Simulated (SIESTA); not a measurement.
**VO2 under changes of volume**

One of the cells (12.336 Å³/atom); the others are scaled copies at fixed shape and fractional positions:

```
CELL_PARAMETERS angstrom
2.51207 -1.53360 0.00000
2.51207 1.53360 0.00000
-1.55291 0.00000 4.80323
ATOMIC_POSITIONS crystal
V 0.00000 0.00000 0.00000
O 0.26167 0.26167 0.79892
O 0.73833 0.73833 0.20108
```

The cell comes from a database or a generator and needn't be the stable form of this composition.

* Program: SIESTA 5.4.2
* Functional: PBEsol
* Potentials or basis: PseudoDojo 0.4 standard (PBEsol files)
* Basis: DZP (energy shift 0.003 Ry; two zetas on semicore shells)
* Grid cutoff: 800 Ry
* Energy shift: 0.003 Ry
* k mesh: 8 × 8 × 4
* Occupations: fermi-dirac, width 0.05 eV
* Spin: collinear spin, ferromagnetic start
* Starting moments: [2.0, 0.0, 0.0] μB

```tsv
volume (Å³/atom)	energy over the lowest point (meV/atom)	pressure (GPa)	largest force (eV/Å)
11.596	0.00	1.6	0.814
11.843	0.94	-2.6	0.555
12.090	8.03	-6.4	0.454
12.336	?	?	?
12.583	38.21	-12.8	0.751
12.830	60.16	-15.5	0.970
13.077	86.05	-18.0	1.186
```

Q: What does the run at 12.336 Å³/atom give?

A: Energy over the lowest point 20.65 meV/atom; pressure -9.8 GPa; largest force 0.553 eV/Å.

Worked out: A Birch-Murnaghan fit of order 3 (a polynomial in V^(-2/3)) to the other rows has its minimum at 11.68 Å³/atom with B0 = V·E''(V) = 205 GPa and B' = 4.4 at fixed shape and positions, which overstates the stiffness. It gives 20.64 meV/atom at 12.336 Å³/atom, against the run's 20.65, and -dE/dV = -9.9 GPa, against -9.8.

Energies are extrapolated to zero smearing.

Caveats: the basis of atomic orbitals isn't converged, which shifts pressures, moduli and gaps; forces of over 1 eV/Å show positions far from the minimum, so gaps and moduli don't describe the material at rest (some runs).

Cost: 7 timed runs behind this (PBEsol single point; inputs of 3 atoms) needed 63 to 72 s of wall time each (median 69 s), on one thread of Intel Xeon 6975P-C (Granite Rapids). Launch command of the longest: `siesta VO2.fdf > VO2.out 2>&1`. The hosts were shared with other jobs, which can slow a run.
